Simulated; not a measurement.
Input and command of a calculation (plane waves; scalar-relativistic PAW potentials unless the input names others):

```yaml
crystal:
  lattice:
    - [0.0, 2.7047002811, 2.7047002811]
    - [2.7047002811, 0.0, 2.7047002811]
    - [2.7047002811, 2.7047002811, 0.0]
  atoms:
    - { symbol: Pb, position: [0.0, 0.0, 0.0] }
    - { symbol: O, position: [0.25, 0.25, 0.25] }
    - { symbol: O, position: [0.75, 0.75, 0.75] }
basis:
  ecutwfc: 420
kpoints:
  mp_grid: { grid: [14, 14, 14] }
hamiltonian:
  xc: pbe
scf:
  occupations: { method: gaussian, width: 0.1 }
  convergence: { dr2_threshold: 1.0e-16 }
  max_iter: 50
output:
  forces: true
  eigenvalues: true
  stress: true
```

```bash
dft run input.yaml --threads 1 --pin off --max-ram 2560MiB --backend cpu --events-out ev --progress --plain --runs-dir out
```

Abridged log:
```
Basis set: ecut = 420 eV, 749 PW (Γ), exchange–correlation on 54×54×54 points (8 copies of the dense FFT grid, shifted against one another)
Bands: 17, of which v1, the nominal top of the filled ones, is band 13 counted from 1 (12 counted from 0)
Symmetry: 48 space group operations
k-points: 104 of 2744
SCF iter   1: F=—  HF=-13038.402292 eV  |F-HF|=—  |Δ(HF+E_count)|=         —  Δρ=2.39e-3  dr2=2.25e-3  ethr=1.77e-3  ⟨swp⟩=6.0  Hψ=9314  notcnv=0
SCF iter   2: F=—  HF=-13038.400129 eV  |F-HF|=—  |Δ(HF+E_count)|=   2.16e-3  Δρ=1.39e-3  dr2=7.54e-4  ethr=8.66e-6  ⟨swp⟩=2.2  Hψ=3760  notcnv=0
SCF iter   3: F=—  HF=-13038.400181 eV  |F-HF|=—  |Δ(HF+E_count)|=   5.21e-5  Δρ=7.13e-4  dr2=1.35e-4  ethr=2.90e-6  ⟨swp⟩=2.1  Hψ=2971  notcnv=0
SCF iter   4: F=—  HF=-13038.400150 eV  |F-HF|=—  |Δ(HF+E_count)|=   3.12e-5  Δρ=3.27e-4  dr2=3.11e-5  ethr=5.20e-7  ⟨swp⟩=2.2  Hψ=3011  notcnv=0
SCF iter   5: F=—  HF=-13038.400164 eV  |F-HF|=—  |Δ(HF+E_count)|=   1.37e-5  Δρ=1.57e-4  dr2=9.37e-6  ethr=1.19e-7  ⟨swp⟩=1.0  Hψ=1770  notcnv=0
SCF iter   6: F=—  HF=-13038.400164 eV  |F-HF|=—  |Δ(HF+E_count)|=   1.42e-7  Δρ=4.41e-5  dr2=8.63e-7  ethr=3.60e-8  ⟨swp⟩=2.3  Hψ=2847  notcnv=0
SCF iter   7: F=—  HF=-13038.400162 eV  |F-HF|=—  |Δ(HF+E_count)|=   1.29e-6  Δρ=5.51e-6  dr2=2.07e-8  ethr=3.32e-9  ⟨swp⟩=2.3  Hψ=2838  notcnv=0
SCF iter   8: F=—  HF=-13038.400162 eV  |F-HF|=—  |Δ(HF+E_count)|=   4.58e-8  Δρ=1.45e-6  dr2=1.08e-9  ethr=7.97e-11  ⟨swp⟩=2.0  Hψ=2841  notcnv=0
SCF iter   9: F=—  HF=-13038.400162 eV  |F-HF|=—  |Δ(HF+E_count)|=   4.80e-9  Δρ=2.42e-7  dr2=2.08e-11  ethr=4.16e-12  ⟨swp⟩=2.2  Hψ=3074  notcnv=0
SCF iter  10: F=—  HF=-13038.400162 eV  |F-HF|=—  |Δ(HF+E_count)|=  9.46e-11  Δρ=3.97e-8  dr2=3.67e-13  ethr=8.01e-14 (applied; sched 1.00e-12)  ⟨swp⟩=2.3  Hψ=3130  notcnv=0
SCF iter  11: F=—  HF=-13038.400162 eV  |F-HF|=—  |Δ(HF+E_count)|=  1.82e-12  Δρ=6.26e-9  dr2=9.79e-15  ethr=1.41e-15 (applied; sched 1.00e-12)  ⟨swp⟩=2.0  Hψ=3166  notcnv=0
SCF iter  12: F=—  HF=-13038.400162 eV  |F-HF|=—  |Δ(HF+E_count)|=  3.64e-12  Δρ=1.64e-9  dr2=5.10e-16  ethr=3.77e-17 (applied; sched 1.00e-12)  ⟨swp⟩=2.3  Hψ=3242  notcnv=0
SCF iter  13: F=-13038.400162 eV  HF=-13038.400162 eV  |F-HF|=7.28e-12  |Δ(HF+E_count)|=    0.00e0  Δρ=3.56e-10  dr2=2.44e-17  ethr=1.00e-12  ⟨swp⟩=3.0  Hψ=4061  notcnv=0
SCF 1 converged in 13 iterations: F = -13038.400162 eV  dr2 = 2.44e-17
SCF converged after 13 iterations
Free energy (F): -13038.400162 eV
Harris-Foulkes:  -13038.400162 eV  (|F-HF|=7.28e-12)
Internal energy: -13038.396611 eV  (E = F + TS)
E sigma→0 (E₀):  -13038.398387 eV
Entropy (-TS):   -0.003551 eV (-1.184 meV/atom)
Fermi energy:    9.574624 eV
--- Forces (eV/Å), atoms counted from 1 ---
  atom   1  Pb     0.00000000     0.00000000     0.00000000
  atom   2  O      0.00000000     0.00000000     0.00000000
  atom   3  O      0.00000000     0.00000000     0.00000000
--- Stress (GPa, compression-positive) ---
       -0.092252       0.000000       0.000000
        0.000000      -0.092252       0.000000
        0.000000       0.000000      -0.092252
  P = ⅓ Tr σ = -0.0923 GPa (-0.923 kbar)
```

One setting here is needlessly strict: a threshold far tighter than needed (scf.convergence.dr2_threshold: not typed → 1e-16). It leaves the result as it was and can only cost iterations: the run converged in 13 SCF iterations with an energy at zero smearing within 0.01 meV/atom of the reference's, pressure -0.09 GPa, largest force 0.000 eV/Å, no gap on the mesh. A reference run on usual settings, whose relaxation ended at this geometry, converged, and the end of its own relaxation has pressure -0.09 GPa, largest force 0.000 eV/Å, no gap on the mesh.

Time: 4.6 s on 1 thread of Intel(R) Xeon(R) Platinum 8488C (Sapphire Rapids), on a shared host, peak memory 0.37 GiB.